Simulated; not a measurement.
Input and command of a calculation (plane waves; scalar-relativistic PAW potentials unless the input names others):

```yaml
crystal:
  lattice:
    - [0.0, 2.8782706711, 2.8782706711]
    - [2.8782706711, 0.0, 2.8782706711]
    - [2.8782706711, 2.8782706711, 0.0]
  atoms:
    - { symbol: Ga, position: [0.0, 0.0, 0.0] }
    - { symbol: Fe, position: [0.5, 0.5, 0.5], spin: 2.67 }
    - { symbol: Fe, position: [0.75, 0.75, 0.75], spin: 2.26 }
    - { symbol: Fe, position: [0.25, 0.25, 0.25], spin: 2.26 }
basis:
  ecutwfc: 420
kpoints:
  mp_grid: { grid: [12, 12, 12], shift: [0.5, 0.5, 0.5] }
hamiltonian:
  xc: pbe
scf:
  occupations: { method: gaussian, width: 0.1 }
output:
  forces: true
  eigenvalues: true
  stress: true
magnetization:
  spin_polarized: true
```

```bash
dft run input.yaml --threads 1 --pin off --max-ram 2560MiB --backend cpu --events-out ev --progress --plain --runs-dir out
```

Abridged log:
```
Warning: crystal.symmetry: narrowed to the stabiliser of the k-point mesh — unitary ops 48 → 12; excluded 36 operations that carry a point of the 12×12×12 mesh (shift [0.5, 0.5, 0.5]) off the mesh (the run samples exactly the mesh kpoints.mp_grid names, as under crystal.symmetry.detect: false, and its converged state has the mesh's symmetry, not the crystal's; ε∞, the Born charges and the force constants of a linear response (`dielectric:` by the response, `phonons.method: dfpt`) are averaged over those of the crystal's operations that the state keeps within a tolerance, where `mesh_tensors`,  ...
Pseudopotentials: kind: paw
Pseudopotential: Ga, paw, valence charge 13, recommended cutoff 420 eV (normal)
Pseudopotential: Fe, paw, valence charge 16, recommended cutoff 420 eV (normal)
Functional definition: PBE
Crystal: 4 atoms, lattice volume = 47.690 Å³
Basis set: ecut = 420 eV, 941 PW (Γ), exchange–correlation on 60×60×60 points (8 copies of the dense FFT grid, shifted against one another)
Bands: 41, of which v1, the nominal top of the filled ones, is band 31 counted from 1 (30 counted from 0)
Symmetry: 12 space group operations
k-points: 182 of 1728
Initial density: superposition of atomic densities (chi_scale 0.1, normalization cell)
Starting moments: Σ|m| = 7.19 μB on 3 of 4 sites
Initial wavefunctions: pseudopotential atomic-orbital guess
Functional: x = pbe(κ = 0.804, μ = 0.21951497), c = pbe(β = 0.06672455)
SCF iter   1: F=—  HF=-17223.511487 eV  |F-HF|=—  |Δ(HF+E_count)|=         —  Δρ=5.05e-2 (↑4.45e-2 ↓5.05e-2) dr2=2.46e0  dr2_m=1.48e-1  M=6.206 μB ∫|m|=6.471 μB  β_m=0.30  ethr=3.10e-3  ⟨swp⟩=5.5  Hψ=48013  notcnv=0  defer=107
Mixer restart at iter 1: flushing history
spin=Collinear: Kerker preconditioning applied to the charge; magnetization (m = ρ↑ − ρ↓) channel mixes plain (no charge-response kernel on spin).
SCF iter   2: F=—  HF=-17223.003370 eV  |F-HF|=—  |Δ(HF+E_count)|=   5.08e-1  Δρ=3.28e-2 (↑1.56e-2 ↓3.28e-2) dr2=4.77e-1  dr2_m=1.73e-1  M=6.548 μB ∫|m|=6.877 μB  β_m=0.38  ethr=3.10e-3  ⟨swp⟩=2.5  Hψ=23303  notcnv=0  defer=1083
SCF iter   3: F=—  HF=-17223.871551 eV  |F-HF|=—  |Δ(HF+E_count)|=   8.68e-1  Δρ=1.69e-2 (↑1.64e-2 ↓1.69e-2) dr2=2.79e-1  dr2_m=7.44e-2  M=6.516 μB ∫|m|=6.922 μB  β_m=0.68  ethr=7.82e-4  ⟨swp⟩=2.0  Hψ=17524  notcnv=0  defer=1083
SCF iter   4: F=—  HF=-17224.625283 eV  |F-HF|=—  |Δ(HF+E_count)|=         —  Δρ=1.30e-2 (↑1.30e-2 ↓7.78e-3) dr2=2.30e-1  dr2_m=1.40e-2  M=6.338 μB ∫|m|=6.839 μB  β_m=0.68  ethr=4.57e-4  ⟨swp⟩=2.3  Hψ=22606  notcnv=0  defer=1083
Mixer restart at iter 4: flushing history
SCF iter   5: F=—  HF=-17224.829966 eV  |F-HF|=—  |Δ(HF+E_count)|=   2.05e-1  Δρ=7.53e-3 (↑7.53e-3 ↓5.83e-3) dr2=4.83e-2  dr2_m=9.11e-3  M=6.201 μB ∫|m|=6.735 μB  β_m=0.67  ethr=3.77e-4  ⟨swp⟩=2.6  Hψ=25780  notcnv=0  defer=1066
SCF iter   6: F=—  HF=-17224.835450 eV  |F-HF|=—  |Δ(HF+E_count)|=   5.48e-3  Δρ=4.37e-3 (↑3.69e-3 ↓4.37e-3) dr2=4.19e-2  dr2_m=1.10e-3  M=6.211 μB ∫|m|=6.764 μB  β_m=0.77  ethr=7.92e-5  ⟨swp⟩=2.0  Hψ=24699  notcnv=0  defer=1049
SCF iter   7: F=—  HF=-17224.833941 eV  |F-HF|=—  |Δ(HF+E_count)|=   1.51e-3  Δρ=5.53e-3 (↑5.53e-3 ↓1.51e-3) dr2=1.08e-2  dr2_m=2.73e-3  M=6.127 μB ∫|m|=6.689 μB  β_m=0.78  ethr=6.87e-5  ⟨swp⟩=2.0  Hψ=23507  notcnv=0  defer=1049
SCF iter   8: F=—  HF=-17224.834887 eV  |F-HF|=—  |Δ(HF+E_count)|=   9.46e-4  Δρ=3.36e-3 (↑3.36e-3 ↓1.66e-3) dr2=7.53e-3  dr2_m=4.56e-4  M=6.134 μB ∫|m|=6.694 μB  β_m=0.75  ethr=1.76e-5  ⟨swp⟩=2.7  Hψ=23314  notcnv=0  defer=1049
SCF iter   9: F=—  HF=-17224.833499 eV  |F-HF|=—  |Δ(HF+E_count)|=   1.39e-3  Δρ=1.27e-3 (↑1.27e-3 ↓6.29e-4) dr2=1.14e-3  dr2_m=5.42e-5  M=6.149 μB ∫|m|=6.708 μB  β_m=0.73  ethr=1.23e-5  ⟨swp⟩=2.0  Hψ=20016  notcnv=0  defer=1049
SCF iter  10: F=—  HF=-17224.833365 eV  |F-HF|=—  |Δ(HF+E_count)|=   1.34e-4  Δρ=1.97e-4 (↑1.97e-4 ↓9.50e-5) dr2=2.41e-5  dr2_m=1.81e-6  M=6.154 μB ∫|m|=6.714 μB  β_m=0.86  ethr=1.86e-6  ⟨swp⟩=2.1  Hψ=19482  notcnv=0  defer=1051
SCF iter  11: F=—  HF=-17224.833379 eV  |F-HF|=—  |Δ(HF+E_count)|=   1.40e-5  Δρ=6.51e-5 (↑3.96e-5 ↓6.51e-5) dr2=3.99e-6  dr2_m=1.13e-7  M=6.155 μB ∫|m|=6.715 μB  β_m=0.70  ethr=3.96e-8  ⟨swp⟩=2.0  Hψ=23345  notcnv=0  defer=1051
SCF iter  12: F=—  HF=-17224.833378 eV  |F-HF|=—  |Δ(HF+E_count)|=   1.19e-6  Δρ=3.17e-5 (↑2.35e-5 ↓3.17e-5) dr2=2.23e-7  dr2_m=2.80e-7  M=6.156 μB ∫|m|=6.716 μB  β_m=0.73  ethr=6.54e-9  ⟨swp⟩=2.0  Hψ=21584  notcnv=0  defer=1051
SCF iter  13: F=—  HF=-17224.833378 eV  |F-HF|=—  |Δ(HF+E_count)|=   9.50e-8  Δρ=1.41e-5 (↑1.41e-5 ↓1.18e-5) dr2=1.72e-7  dr2_m=1.30e-8  M=6.156 μB ∫|m|=6.716 μB  β_m=0.87  ethr=3.65e-10  ⟨swp⟩=2.0  Hψ=25236  notcnv=0  defer=1051
SCF iter  14: F=—  HF=-17224.833378 eV  |F-HF|=—  |Δ(HF+E_count)|=   1.06e-7  Δρ=1.04e-5 (↑1.04e-5 ↓7.65e-6) dr2=1.22e-7  dr2_m=1.31e-9  M=6.156 μB ∫|m|=6.716 μB  β_m=0.87  ethr=2.82e-10  ⟨swp⟩=2.0  Hψ=17468  notcnv=0  defer=1051
SCF iter  15: F=—  HF=-17224.833378 eV  |F-HF|=—  |Δ(HF+E_count)|=   4.33e-9  Δρ=1.81e-6 (↑1.81e-6 ↓5.49e-7) dr2=1.30e-9  dr2_m=4.69e-10  M=6.156 μB ∫|m|=6.716 μB  β_m=0.86  ethr=1.99e-10  ⟨swp⟩=2.0  Hψ=19070  notcnv=0  defer=1051
SCF iter  16: F=-17224.833378 eV  HF=-17224.833378 eV  |F-HF|=9.23e-9  |Δ(HF+E_count)|=  4.58e-10  Δρ=3.17e-6 (↑1.48e-6 ↓3.17e-6) dr2=9.96e-9  dr2_m=4.01e-10  M=6.156 μB ∫|m|=6.716 μB  ethr=2.13e-12  ⟨swp⟩=6.1  Hψ=52575  notcnv=0
SCF 1 converged in 16 iterations: F = -17224.833378 eV  dr2 = 9.96e-9
SCF converged after 16 iterations
Magnetization: 6.1559 μB (33.5780 up, 27.4220 down)
Absolute magnetization: 6.7135 μB (∫|ρ↑−ρ↓|, with the PAW one-centre terms)
Spin contamination: 0.1250 ħ² per cell (⟨S²⟩ above its minimum at these occupations)
Per-site moments (μB) at R_I (Å): [(-0.06935014, 1.02822040), (2.42534450, 1.02822040), (1.97777497, 1.02822040), (1.97777497, 1.02822040)]
Free energy (F): -17224.833378 eV
Harris-Foulkes:  -17224.833378 eV  (|F-HF|=9.23e-9)
Internal energy: -17224.815990 eV  (E = F + TS)
E sigma→0 (E₀):  -17224.824684 eV
Entropy (-TS):   -0.017388 eV (-4.347 meV/atom)
Fermi energy:    17.389030 eV
--- Forces (eV/Å), atoms counted from 1 ---
  atom   1  Ga     0.00000000     0.00000000     0.00000000
  atom   2  Fe     0.00000000     0.00000000     0.00000000
  atom   3  Fe     0.00070540     0.00070540     0.00070540
  atom   4  Fe    -0.00070540    -0.00070540    -0.00070540
--- Stress (GPa, compression-positive) ---
        0.164529      -0.013746      -0.013746
       -0.013746       0.164529      -0.013746
       -0.013746      -0.013746       0.164529
  P = ⅓ Tr σ = 0.1645 GPa (1.645 kbar)
```

Apart from outputs, empty bands and the relaxation, which only the reference makes, the input differs from a reference run on usual settings in kpoints.mp_grid.shift: not typed → [0.5, 0.5, 0.5]. The reference, at the same geometry, ended its own course with pressure 0.00 GPa, largest force 0.000 eV/Å, no gap on the mesh. This run converged in 16 SCF iterations with an energy at zero smearing within 0.01 meV/atom of the reference's, pressure 0.16 GPa, largest force 0.001 eV/Å, no gap on the mesh.

Time: 120 s on 1 thread of Arm Neoverse N1, with other jobs on the host, peak memory 0.79 GiB.